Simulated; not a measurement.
Method: DFT PBEsol, scalar-relativistic, plane waves, PAW.

Cutoff 420 eV; k points 12×12×4 on the computed 10-atom cell (Γ-centred); Gaussian smearing, width 0.05 eV; no spin polarisation.

Structure with the computed forces (eV/Å) in the last three columns:

```xyz
10
Lattice="3.9971 0.0000 0.0000 -1.9986 3.4616 0.0000 0.0000 0.0000 17.0668" Properties=species:S:1:pos:R:3:forces:R:3 pbc="T T T" pressure_GPa=-7.25
Ca    0.0000    0.0000    0.0000    0.0000    0.0000    0.0000
Ca    0.0000    0.0000    8.5334    0.0000    0.0000    0.0000
Ga    1.9986    1.1539   14.0722    0.0000    0.0000    0.1330
Ga    0.0000    2.3077    2.9947    0.0000    0.0000   -0.1330
Ga    0.0000    2.3077    5.5388    0.0000    0.0000    0.1330
Ga    1.9986    1.1539   11.5281    0.0000    0.0000   -0.1330
P     1.9986    1.1539    6.5626    0.0000    0.0000   -0.0890
P     0.0000    2.3077   10.5043    0.0000    0.0000    0.0890
P     0.0000    2.3077   15.0960    0.0000    0.0000   -0.0890
P     1.9986    1.1539    1.9709    0.0000    0.0000    0.0890
```

Stress tensor (GPa, compression positive):

```
-7.44  0.00  0.00
 0.00 -7.44  0.00
 0.00  0.00 -6.87
```

Cost: 1 run of about 0.65 core-minutes, on Arm Neoverse V2 (shared hosts).